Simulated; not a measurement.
## Cu2O: checking an input

We look at Cu2O: a measured crystal structure (space group Pn-3m), with 6 atoms per cell. Source: COD entry 9005769, which need not be the ambient phase.

Method: DFT, PBE, PAW, plane waves, scalar-relativistic (development build ahead of 0.2.0).

```yaml
crystal:
  lattice:
    - [4.2696, 0.0, 0.0]
    - [0.0, 4.2696, 0.0]
    - [0.0, 0.0, 4.2696]
  atoms:
    - { symbol: Cu, position: [0.25, 0.25, 0.25], spin: 1.0 }
    - { symbol: Cu, position: [0.75, 0.75, 0.25], spin: -1.0 }
    - { symbol: Cu, position: [0.25, 0.75, 0.75], spin: -1.0 }
    - { symbol: Cu, position: [0.75, 0.25, 0.75], spin: -1.0 }
    - { symbol: O, position: [0.0, 0.0, 0.0] }
    - { symbol: O, position: [0.5, 0.5, 0.5] }
magnetization:
  spin_polarized: true
hamiltonian:
  xc: pbe
  pseudopotentials: { kind: paw }
basis:
  ecutwfc: 420
kpoints:
  mp_grid: { grid: [6, 6, 6] }
scf:
  occupations: { method: fermi_dirac, width: 0.1 }
  lower_state_search: "off"
  mixing: { algorithm: pulay2 }
output:
  forces: true
  stress: true
```

Gaps of semilocal functionals run low against measured ones. Only one magnetic start was run, with no search, so the state need not be the lowest.

The run was started with:
```sh
dft run input.yaml --threads 2 --pin off --max-ram 5120MiB --backend cpu --events-out ev --progress --plain --runs-dir out
```

Machine: 2 threads of Arm Neoverse V2, on a shared host.

Task: Does the program run this input?

Result: No, it refuses it: YAML parse error: error: line 25 column 24: unknown variant `pulay2`, expected one of auto, anderson, broyden, msr1 [...]

Task: What has to change?

Result: The fault: unknown mixer pulay2. Name one of the mixers that the message lists, or leave the key out. Without it the same cell converges in 18 iterations, non-magnetic, a gap of 0.52 eV on the k-mesh.
